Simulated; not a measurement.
# Fe: one cell under several functionals, part 2 of 2

How much do pressure and electronic structure of Fe hang on the functional? The cell is held and solved under LDA, PBEsol, r²SCAN.

Several functionals; a database cell (COD). The steps go on from the part before.

## (7) r²SCAN, PAW

The COD cell was measured well above room temperature, so it is larger than a cold one.

Contents of input.yaml:

```yaml
crystal:
  lattice:
    - [-1.439, 1.439, 1.439]
    - [1.439, -1.439, 1.439]
    - [1.439, 1.439, -1.439]
  atoms:
    - { symbol: Fe, position: [0.0, 0.0, 0.0], spin: 3.0 }
magnetization:
  spin_polarized: true
kpoints:
  mp_grid: { grid: [20, 20, 20] }
  band_path:
    path:
      - [0.0, 0.0, 0.0]
      - [0.5, -0.5, 0.5]
      - [0.0, 0.0, 0.5]
      - [0.0, 0.0, 0.0]
      - [0.25, 0.25, 0.25]
      - [0.5, -0.5, 0.5]
      - [0.25, 0.25, 0.25]
      - [0.0, 0.0, 0.5]
    npoints: 5
scf:
  occupations: { method: fermi_dirac, width: 0.05 }
hamiltonian:
  xc: r2scan
  pseudopotentials: { kind: paw }
output:
  forces: true
  stress: true
  eigenvalues: true
  efg: { contact_densities: true }
```

Output:

```text
Engine: dft
Pseudopotentials: kind: paw
Pseudopotential: Fe, paw, valence charge 16, recommended cutoff 500 eV (meta_gga)
Functional definition: r2SCAN
  parameter k0 = 0.174
  parameter k1 = 0.065
  parameter a1 = 4.9479
  exchange = r2scan_x(k0 = k0, k1 = k1, a1 = a1)
  correlation = r2scan_c
Crystal: 1 atoms, lattice volume = 11.919 Å³
Basis set: ecut = 500 eV, 321 PW (Γ), exchange–correlation on 80×80×80 points (64 copies of the dense FFT grid, shifted against one another)
Bands: 14, of which v1, the nominal top of the filled ones, is band 8 counted from 1 (7 counted from 0)
Symmetry: 48 space group operations
Space group: Im-3m (ITA 229), of the structure as read, at distance tolerance 2.3e-5 Å
Magnetic group: BNS 229.140 (UNI 1642), of the structure as read, at distance tolerance 2.3e-5 Å
k-points: 256 of 8000
Non-local potential: Fe, projectors of the file, l = 0: 3, l = 1: 2, l = 2: 3, l = 3: 1
PAW form: soft (Blöchl's): semilocal exchange-correlation on the pseudo side does not see the compensation charge
PAW frozen core: Fe, regenerated for the run's functional (the file was generated under x = pbe(κ = 0.804, μ = 0.2195149727645171), c = pbe(β = 0.06672455060314922))
PAW one-centre angular grid: Fe, 590 points (default); XC on 160 Gauss nodes
Initial density: superposition of atomic densities (chi_scale 0.1, normalization cell)
Starting moments: Σ|m| = 3 μB on 1 of 1 site
Initial wavefunctions: pseudopotential atomic-orbital guess
Functional: x = r2scan, c = r2scan; τ floored in thin density (d = 2e-4 eV/Å³)
SCF iter   1: F=—  HF=-4485.611129 eV  |F-HF|=—  |Δ(HF+E_count)|=         —  Δρ=8.38e-2 (↑2.96e-2 ↓8.38e-2)  dr2=9.87e-1  dr2_τ=4.89e-3  dr2_m=1.04e-1  M=2.766 μB ∫|m|=2.862 μB  β_m=1.00  ethr=3.10e-3  ⟨swp⟩=4.5  Hψ=34843  notcnv=0
Mixer restart at iter 1: flushing history
preconditioner: auto → none  [metal: Δε(μ)=0.002 eV  Ē_g=15.120 eV  σ=0.050 eV  W_gap=0.01  n_scr=0 (ndim 8)  ℏωp=30.4 eV  f_vac=0.000  D(μ)=0.78/eV (n_scr^D=12)]
SCF iter   2: F=—  HF=-4485.418894 eV  |F-HF|=—  |Δ(HF+E_count)|=   1.92e-1  Δρ=2.85e-2 (↑2.85e-2 ↓1.50e-2)  dr2=1.78e-2  dr2_τ=2.95e-3  dr2_m=4.39e-2  M=2.733 μB ∫|m|=2.973 μB  β_m=1.00  ethr=3.10e-3  ⟨swp⟩=3.0  Hψ=17008  notcnv=0  defer=561  κ⁻¹=1.0e0(r=1)
SCF iter   3: F=—  HF=-4485.586319 eV  |F-HF|=—  |Δ(HF+E_count)|=         —  Δρ=1.03e-2 (↑1.03e-2 ↓6.29e-3)  dr2=6.32e-3  dr2_τ=2.95e-4  dr2_m=2.95e-3  M=2.722 μB ∫|m|=3.005 μB  β_m=1.00  ethr=1.11e-4  ⟨swp⟩=2.8  Hψ=14988  notcnv=0  defer=560
Mixer restart at iter 3: flushing history
SCF iter   4: F=—  HF=-4485.709886 eV  |F-HF|=—  |Δ(HF+E_count)|=   1.24e-1  Δρ=5.53e-3 (↑5.06e-3 ↓5.53e-3)  dr2=4.36e-3  dr2_τ=2.04e-4  dr2_m=7.61e-5  M=2.704 μB ∫|m|=3.010 μB  β_m=1.00  ethr=3.95e-5  ⟨swp⟩=2.4  Hψ=13627  notcnv=0  defer=555  κ⁻¹=1.0e0(r=1)
SCF iter   5: F=—  HF=-4485.804358 eV  |F-HF|=—  |Δ(HF+E_count)|=   9.45e-2  Δρ=4.49e-3 (↑3.42e-3 ↓4.49e-3)  dr2=2.87e-3  dr2_τ=1.16e-4  dr2_m=1.02e-4  M=2.689 μB ∫|m|=3.007 μB  β_m=1.00  ethr=2.72e-5  ⟨swp⟩=2.3  Hψ=14029  notcnv=0  defer=555  κ⁻¹=5.9e-2(r=2)
SCF iter   6: F=—  HF=-4485.892602 eV  |F-HF|=—  |Δ(HF+E_count)|=   8.82e-2  Δρ=1.80e-3 (↑1.58e-3 ↓1.80e-3)  dr2=9.57e-4  dr2_τ=9.41e-6  dr2_m=5.16e-6  M=2.662 μB ∫|m|=2.995 μB  β_m=1.00  ethr=1.79e-5  ⟨swp⟩=2.7  Hψ=15013  notcnv=0  defer=556  κ⁻¹=5.9e-3(r=3)
SCF iter   7: F=—  HF=-4485.894514 eV  |F-HF|=—  |Δ(HF+E_count)|=   1.91e-3  Δρ=6.48e-4 (↑3.83e-4 ↓6.48e-4)  dr2=2.28e-5  dr2_τ=3.50e-6  dr2_m=1.37e-5  M=2.654 μB ∫|m|=2.990 μB  β_m=1.00  ethr=5.98e-6  ⟨swp⟩=2.1  Hψ=14146  notcnv=0  defer=551  κ⁻¹=2.2e-3(r=4)
SCF iter   8: F=—  HF=-4485.895159 eV  |F-HF|=—  |Δ(HF+E_count)|=   6.45e-4  Δρ=1.97e-4 (↑1.51e-4 ↓1.97e-4)  dr2=2.76e-6  dr2_τ=4.74e-8  dr2_m=1.14e-6  M=2.657 μB ∫|m|=2.991 μB  β_m=1.00  ethr=1.43e-7  ⟨swp⟩=2.6  Hψ=13261  notcnv=0  defer=551  κ⁻¹=8.9e-4(r=5)
SCF iter   9: F=—  HF=-4485.895249 eV  |F-HF|=—  |Δ(HF+E_count)|=   9.03e-5  Δρ=6.05e-5 (↑5.04e-5 ↓6.05e-5)  dr2=2.24e-7  dr2_τ=1.19e-8  dr2_m=4.45e-8  M=2.656 μB ∫|m|=2.991 μB  β_m=1.00  ethr=1.73e-8  ⟨swp⟩=2.0  Hψ=11086  notcnv=0  defer=551  κ⁻¹=9.2e-5(r=6)
SCF iter  10: F=—  HF=-4485.895263 eV  |F-HF|=—  |Δ(HF+E_count)|=   1.36e-5  Δρ=3.64e-5 (↑3.64e-5 ↓2.46e-5)  dr2=9.18e-8  dr2_τ=3.91e-9  dr2_m=1.99e-8  M=2.655 μB ∫|m|=2.991 μB  β_m=1.00  ethr=1.40e-9  ⟨swp⟩=2.0  Hψ=11295  notcnv=0  defer=551  κ⁻¹=3.6e-6(r=7)
SCF iter  11: F=—  HF=-4485.895266 eV  |F-HF|=—  |Δ(HF+E_count)|=   3.37e-6  Δρ=9.46e-6 (↑7.63e-6 ↓9.46e-6)  dr2=1.80e-8  dr2_τ=1.29e-10  dr2_m=2.36e-10  M=2.655 μB ∫|m|=2.991 μB  β_m=1.00  ethr=5.74e-10  ⟨swp⟩=2.0  Hψ=11407  notcnv=0  defer=551  κ⁻¹=1.8e-7(r=8)
SCF iter  12: F=-4485.895267 eV  HF=-4485.895267 eV  |F-HF|=2.59e-9  |Δ(HF+E_count)|=   1.62e-7  Δρ=9.16e-6 (↑5.42e-6 ↓9.16e-6)  dr2=1.47e-8  dr2_τ=7.60e-11  dr2_m=5.15e-10  M=2.655 μB ∫|m|=2.991 μB  ethr=1.13e-10  ⟨swp⟩=5.1  Hψ=28272  notcnv=0
SCF 1 converged in 12 iterations: F = -4485.895267 eV  dr2 = 1.47e-8
this state was not tested for a lower state beside it, because the mixer in use, unlike msr1, does not test its closes by its own steps (another_mixer; see scf.mixing.algorithm and scf.lower_state_search)
NSCF: frozen V_eff on 36 k-points
SCF converged after 12 iterations
Magnetization: 2.6552 μB (9.3276 up, 6.6724 down)
Absolute magnetization: 2.9912 μB (∫|ρ↑−ρ↓|, with the PAW one-centre terms)
Spin contamination: 0.1269 ħ² per cell (⟨S²⟩ above its minimum at these occupations)
Per-site moments (μB) at R_I (Å): [(2.8146704135078187, 1.028123708737791)]
Free energy (F): -4485.895267 eV
Harris-Foulkes:  -4485.895267 eV  (|F-HF|=2.59e-9)
Internal energy: -4485.889617 eV  (E = F + TS)
E sigma→0 (E₀):  -4485.892442 eV
Entropy (-TS):   -0.005649 eV (-5.649 meV/atom)
Fermi energy:    17.489776 eV
--- Per-component energies (eV) ---
  E_band       = -249.097607
  E_kinetic    = 348.195103
  E_local      = -2125.581648  (includes V_loc(G=0)·N_el)
  E_nonlocal   = 223.428708
  E_hartree    = 891.123772
  E_xc         = -112.734276
  E_vxc        = -167.343875  (∫ρ·V_xc dr)
  E_paw        = -1379.361473  (= ΣΔE_a)
  E_vpaw       = -322.079826  (= ΣTr[D̂ρ^β])
  E_aug_tail   = 0.000258  (compensation charges beyond the density's cutoff)
  E_vtau       = 12.043397  (kinetic-family band-sum trace: ∫τ·v_τ [+ j·A + Jᵃ·Aᵃ] dr)
  E_ewald      = -2330.670587
  E_core_change = -0.289475  (= ΣΔE_core)
  E_smearing   = -0.005649  (= −TS)
  E_closure    = 0.000000  (closes the sum)
  Σ components = -4485.895267   (vs F -4485.895267, Δ=0.00e0)
--- Forces (eV/Å), atoms counted from 1 ---
  atom   1  Fe    -0.00000000     0.00000000    -0.00000000
  max |Σ_I F_I| component: 1.44e-31 eV/Å
--- Stress (GPa, compression-positive) ---
       -2.313868       0.000000      -0.000000
        0.000000      -2.313868       0.000000
        0.000000       0.000000      -2.313868
  P = ⅓ Tr σ = -2.3139 GPa (-23.139 kbar)
--- PAW observables at the nuclei: V_zz in 10²¹ V/m², potentials from the cell's mean, atoms counted from 1 ---
  atom   1  Fe V_zz =    +0.000000   η = 0.0000   by run symmetry: forbidden
            electrostatic potential = -3211.998478 V   contact ρ = 100476.931311 e/Å³   contact ρ_s (e/Å³): all electrons -4.417297, valence +3.044104
--- Band table (eV; the first three rows and the last of 512) ---
  k-point 0 ↑: bands = ["-74.6879", "-39.1681", "-39.1681", "-39.1681", "8.9530", "14.4168", "14.4168", "14.4168", "15.5893", "15.5893", "42.2661", "42.2661", "42.2661", "47.5456"]
  k-point 1 ↑: bands = ["-74.6863", "-39.1767", "-39.1710", "-39.1680", "9.0567", "14.3914", "14.4166", "14.4691", "15.5635", "15.5912", "41.5803", "42.1293", "42.1857", "46.9619"]
  k-point 2 ↑: bands = ["-74.6819", "-39.2017", "-39.1794", "-39.1680", "9.3622", "14.3179", "14.4107", "14.6229", "15.4996", "15.5973", "39.9083", "41.6339", "41.9788", "45.9494"]
  k-point 255 ↓: bands = ["-70.2285", "-35.1400", "-35.1400", "-35.1400", "14.8562", "14.8562", "20.5897", "20.5897", "20.5897", "27.5390", "27.5390", "27.5390", "34.1691", "34.1691"]
```

It took 19 s on 1 thread, shared host.

Read from it: pressure -2.31 GPa; no gap; spin moments Fe 2.81 μB.

## (8) Functionals side by side

```
         run  pressure (GPa)  moment Fe (μB)  SCF cycles, all passes   time
   LDA, LAPW          -24.40            2.27                       9   49 s
    LDA, PAW          -24.30            2.26                       9  9.1 s
PBEsol, LAPW          -17.05            2.30                       9   51 s
 PBEsol, PAW          -16.96            2.30                      10  9.6 s
r²SCAN, LAPW           -2.27            2.80                      10   70 s
 r²SCAN, PAW           -2.31            2.81                      12   19 s
```

## (9) Results

What follows sums up all 2 parts.

| quantity | value |
| --- | --- |
| pressure, LDA (LAPW) | -24.40 GPa |
| pressure, PBEsol (LAPW) | -17.05 GPa |
| pressure, r²SCAN (LAPW) | -2.27 GPa |

**Reading.** LAPW pressures run LDA (-24.4 GPa) < PBEsol (-17.0 GPa) < r²SCAN (-2.3 GPa); a lower pressure means a smaller equilibrium volume. Over the pairs set side by side here (LDA, PBEsol, r²SCAN), PAW stays within 0.10 GPa of LAPW. The magnetic state is the one reached from the start moments in this cell; it needn't be the ground state.
